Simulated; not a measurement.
## SnS: a sweep of one setting

```
CELL_PARAMETERS angstrom
0.00000 2.90000 2.90000
2.90000 0.00000 2.90000
2.90000 2.90000 0.00000
ATOMIC_POSITIONS crystal
Sn 0.50000 0.50000 0.50000
S 0.00000 0.00000 0.00000
```

Atom numbers follow the list: Sn1, S2.

The conventional cell has a = 5.800 Å, b = 5.800 Å, c = 5.800 Å, α = 90.00°, β = 90.00°, γ = 90.00°. Around Sn (atom 1) lie 6 S at 2.90 Å. S (atom 2) is surrounded by 6 Sn at 2.90 Å.

The cell is COD entry 1537798, as deposited and not checked against the literature; nothing was relaxed.

Spin–orbit coupling is left out, though it moves levels of the heavy atoms by tenths of an eV or more.

The calculation used an electronic-structure code, DFT, PBE, all-electron LAPW, scalar-relativistic.

Sampling and basis: a Γ-centred 9×9×9 k mesh, Fermi–Dirac smearing of 0.03 eV, basis error target 0.5 meV/atom, no spin polarisation. One setting is then changed at a time.

| LAPW cutoff (eV) | free energy less the base's (meV/atom) | P (GPa) |
| --- | --- | --- |
| 196 (base) | 0.0 | 1.42 |
| 90 | ? | ? |
| 150 | 1.2 | 1.43 |
| 220 | -0.1 | 1.42 |
| 260 | -0.1 | 1.42 |

Question: Give the missing entry: row "90", column "free energy less the base's (meV/atom)".

Answer: 38.3.

Question: Give the missing entry: row "90", column "P (GPa)".

Answer: 1.64.

Cost: 5 timed runs behind this (inputs of 2 atoms) needed 4.8 to 11 s of wall time each (median 8.6 s), on one thread of Arm Neoverse V1 (where recorded). Launch command of the longest: `dft run input.yaml --threads 1 --pin off --max-ram 2048MiB --backend cpu --events-out ev --progress --plain --runs-dir out`. Some hosts were shared, and the program was a development build.
